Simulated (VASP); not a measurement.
From an unnamed-code input to VASP: TiS₂ (strained measured structure)

Unnamed-code input

```yaml
crystal:
  lattice:
    - [3.0285618761, -1.7054152818, 0.1848650273]
    - [3.0285618761, 1.7054152818, 0.1848650273]
    - [-0.3688184487, 0.0, 5.7303380735]
  atoms:
    - { symbol: Ti, position: [0.0, 0.0, 0.0] }
    - { symbol: S, position: [0.6685938161, 0.6685938161, 0.2416769125] }
    - { symbol: S, position: [0.3314061839, 0.3314061839, 0.7583230875] }
kpoints:
  mp_grid: { grid: [12, 12, 4] }
  band_path:
    path:
      - [0.0, 0.0, 0.0]
      - [6.548e-07, 0.5, 2.65806e-05]
      - [-0.3333326786, 0.3333333333, 0.0]
      - [0.0, 0.0, 0.4999999993]
      - [6.548e-07, 0.5, 0.5000265798]
      - [-0.3333326786, 0.3333333333, 0.4999999993]
      - [0.5, 0.5, 0.5]
    npoints: 1
hamiltonian:
  xc: pbe
scf:
  occupations: { method: fermi_dirac, width: 0.02 }
  n_extra_bands: 4
output:
  forces: true
  stress: true
  eigenvalues: true
  write_density: true
  write_potential: true
  elf: true
  volumetric_format: npy
```

**Question.** Which VASP files do the same job?

**Answer.** 

INCAR

```
NBANDS = 19
PREC = Accurate
LASPH = .TRUE.
ISMEAR = -1
LWAVE = .FALSE.
IBRION = -1
SIGMA = 0.02
ENCUT = 520
ISIF = 2
GGA = PE
NSW = 0
EDIFF = 1E-7
NELM = 120
LCHARG = .FALSE.
LREAL = .FALSE.
```

KPOINTS

```
KPOINTS created by Atomic Simulation Environment
0
Gamma
12 12 4
0 0 0
```

KPOINTS_OPT

```
special points
7
Reciprocal
0.0000000000 0.0000000000 0.0000000000 1
0.0000006548 0.5000000000 0.0000265806 1
-0.3333326786 0.3333333333 0.0000000000 1
0.0000000000 0.0000000000 0.4999999993 1
0.0000006548 0.5000000000 0.5000265798 1
-0.3333326786 0.3333333333 0.4999999993 1
0.5000000000 0.5000000000 0.5000000000 1
```

POSCAR

```
Ti S
 1.0000000000000000
     3.0285618760999999   -1.7054152817999999    0.1848650273000000
     3.0285618760999999    1.7054152817999999    0.1848650273000000
    -0.3688184487000000    0.0000000000000000    5.7303380734999996
 Ti  S
   1   2
Cartesian
 -0.0000000000000000  0.0000000000000000  0.0000000000000000
  3.9606205800359753  0.0000000000000000  1.6320896410656796
  1.7276847234640247 -0.0000000000000000  4.4679784870343200
```

VASP ran with the recommended PBE PAW datasets (24 valence electrons in the cell). Other inputs would serve too.

|  | unnamed code | VASP |
| --- | --- | --- |
| gap between bands v and c | -0.04 eV (bands overlap: a metal) | -0.04 eV (bands overlap: a metal) |
| least direct gap | 0.31 eV | 0.31 eV |
| pressure | 0.0 GPa | 0.0 GPa |
| largest force | 0.09 eV/Å | 0.10 eV/Å |

Each program uses its own PAW datasets. VASP's cell holds 24 valence electrons and the unnamed code's 24. The unnamed code's stress includes a Pulay correction; VASP's doesn't.

The PBE single point behind this (3 atoms in its input) took 3.3 min of wall time on one MPI rank of Intel Xeon Platinum 8488C. Command: `mpirun -np 1 vasp_std`. The host was shared, so the time is rough.
